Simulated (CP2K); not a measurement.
## TiSe2 under changes of volume

One of the cells (21.671 Å³/atom); the others are scaled copies at fixed shape and fractional positions:

```xyz
3
Lattice="3.5360 0.0000 0.0000 -1.7680 3.0623 0.0000 0.0000 0.0000 6.0040" Properties=species:S:1:pos:R:3 pbc="T T T"
Se    1.7680    1.0208    4.4718
Se    0.0000    2.0415    1.5322
Ti    0.0000    0.0000    0.0000
```

- Program: CP2K 2026.2
- Functional: PBE
- Potentials or basis: POTENTIAL_UZH Se GTH-PBE-q6, Ti GTH-PBE-q12; TZVP-MOLOPT-PBE-GTH basis
- Density cutoff: 6123 eV
- k mesh: 9 × 9 × 5
- Occupations: fermi-dirac, width 0.05 eV
- Spin: no spin polarisation

```csv
volume (Å³/atom),energy over the lowest point (meV/atom),pressure (GPa),largest force (eV/Å)
20.371,44.76,8.3,0.820
20.804,25.35,6.1,0.576
21.237,11.90,4.0,0.349
21.671,3.58,2.2,0.138
22.104,0.00,0.5,0.059
22.538,0.71,-1.0,0.242
22.971,?,?,?
```

Question: What does the run at 22.971 Å³/atom give?

Answer: Energy over the lowest point 5.26 meV/atom; pressure -2.4 GPa; largest force 0.414 eV/Å.

Worked out: A Birch-Murnaghan fit of order 3 (a polynomial in V^(-2/3)) to the other rows has its minimum at 22.25 Å³/atom with B0 = V·E''(V) = 78 GPa and B' = 4.5 at fixed shape and positions, which overstates the stiffness. It gives 5.18 meV/atom at 22.971 Å³/atom, against the run's 5.26, and -dE/dV = -2.3 GPa, against -2.4.

Energies are extrapolated to zero smearing.

Caveats: this functional lacks dispersion, which binds the layers, so the pressure and a relaxed spacing across them are unreliable; the basis of atomic orbitals isn't converged, which shifts pressures, moduli and gaps.

Run times: 7 timed runs behind this (PBE single point; inputs of 3 atoms) took 52 to 71 s of wall time each (median 56 s), on one thread of Arm Neoverse N1. Launch command: `OMP_NUM_THREADS=1 cp2k.psmp -i tise2_eos.inp -o tise2_eos.out`. The hosts were shared, so the times are rough.
